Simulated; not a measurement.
## YSF: short molecular dynamics at 450 K

All numbers below come from DFT PBEsol, scalar-relativistic, plane waves, PAW. Settings: plane waves to 420 eV, k-mesh 2×2×2 (shifted by 0.5, 0.5, 0.5 steps), Fermi–Dirac smearing 0.039 eV. The mesh is coarse. No spin polarisation.

18 atoms, starting at 1.01 times the perfect crystal's volume (space group P4/nmm, the cell as given, not relaxed at this level); Langevin thermostat and barostat at 450 K (friction 0.05 fs⁻¹), target pressure 0 GPa; 36 steps of 4 fs. The run is short and not equilibrated. The steps keep the starting cell's plane waves. The time step is on the long side.

First frame:

```
Y S F
1.0
    -3.78552    3.78552    0.00000
     0.00000    0.00000   -6.84935
    -3.78552   -7.57104    0.00000
Y S F
6 6 6
Direct
  0.50000 0.77277 0.50000
  0.83333 0.77277 0.16667
  0.16667 0.77277 0.83333
  0.00000 0.22723 0.50000
  0.33333 0.22723 0.16667
  0.66667 0.22723 0.83333
  0.50000 0.35443 0.50000
  0.83333 0.35443 0.16667
  0.16667 0.35443 0.83333
  0.00000 0.64557 0.50000
  0.33333 0.64557 0.16667
  0.66667 0.64557 0.83333
  0.33333 0.00000 0.66667
  0.66667 0.00000 0.33333
  0.00000 0.00000 0.00000
  0.16667 0.00000 0.33333
  0.50000 0.00000 0.00000
  0.83333 0.00000 0.66667
```

```
Mean temperature over the second half                                                                                                                                                                                                                       : 498 K
Mean pressure over the second half (kinetic part included)                                                                                                                                                                                                  : -0.6 GPa
Mean potential energy above the perfect crystal (as given, at volume ratio 1; besides heat the difference comes from the crystal's own forces of up to 0.17 eV/Å and pressure of -2.9 GPa; its own run had another smearing, without effect beside its gap) : 61 meV/atom
Mean volume over the second half                                                                                                                                                                                                                            : 16.24 Å³/atom
Mean-square drift of F from first to last step (mean shift of all atoms removed)                                                                                                                                                                            : 0.04 Å²
Mean-square drift of S from first to last step (mean shift of all atoms removed)                                                                                                                                                                            : 0.02 Å²
Mean-square drift of Y from first to last step (mean shift of all atoms removed)                                                                                                                                                                            : 0.01 Å²
```

Along the run (potential energy from its first value; pressure with the kinetic part):

```csv
t (fs),T (K),ΔE_pot (meV/atom),P (GPa)
0.0,425,0.0,-3.5
4.0,378,0.8,-3.5
8.0,319,3.0,-3.3
12.0,345,6.3,-3.0
16.0,355,10.7,-2.8
20.0,360,15.8,-2.7
24.0,325,20.8,-2.6
28.0,282,24.6,-2.5
32.0,315,27.5,-2.4
36.0,264,30.2,-2.3
40.0,382,31.6,-2.0
44.0,412,33.3,-1.8
48.0,441,36.1,-1.6
52.0,552,40.6,-1.2
56.0,554,46.6,-0.9
60.0,463,53.0,-0.8
64.0,327,58.8,-0.8
68.0,380,62.6,-0.7
72.0,367,64.8,-0.5
76.0,374,66.2,-0.4
80.0,449,67.5,-0.3
84.0,588,70.5,-0.2
88.0,476,73.9,-0.4
92.0,594,73.5,-0.5
96.0,635,70.0,-0.6
100.0,587,65.4,-0.9
104.0,537,60.6,-1.0
108.0,572,56.8,-0.9
112.0,481,53.0,-1.0
116.0,572,48.2,-1.0
120.0,506,45.7,-1.0
124.0,521,44.9,-0.8
128.0,420,43.8,-0.7
132.0,429,43.9,-0.5
136.0,558,45.2,-0.2
140.0,404,46.3,-0.1
144.0,392,44.9,0.0
```

Wall time of the runs with 18 atoms in the input: PBEsol single point, 3.2 s; PBEsol dynamics run, 1.7 min. They ran on 4 threads (processor not recorded). Launch command: `dft run input.yaml --threads 4 --pin off --max-ram 5120MiB --backend cpu --events-out ev --progress --plain --runs-dir out`. This isn't a like-for-like benchmark. The program was a development build.
